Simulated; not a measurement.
Method: DFT PBEsol, scalar-relativistic, plane waves, PAW.

Cutoff 420 eV; k points 10×10×10 on the computed 3-atom cell (Γ-centred); Gaussian smearing, width 0.02 eV; no spin polarisation.

Structure with the computed forces (eV/Å) in the last three columns:

```xyz
3
Lattice="-2.0572 2.0572 3.3830 2.0572 -2.0572 3.3830 2.0572 2.0572 -3.3830" Properties=species:S:1:pos:R:3:forces:R:3 pbc="T T T" pressure_GPa=5.04
Sr    0.0000    0.0450    0.0000    0.0000   -0.0930    0.0000
C     0.0000    0.0000    2.7876    0.0000    0.0470   -6.6190
C     0.0000    0.0000    3.9784    0.0000    0.0470    6.6190
```

Stress tensor (GPa, compression positive):

```
-2.14  0.00  0.00
 0.00 -2.15  0.00
 0.00  0.00 19.40
```

Time and hardware: the PBEsol single point behind this (3 atoms in its input) took 32 s of wall time on one thread (processor not recorded). The program was a development build.
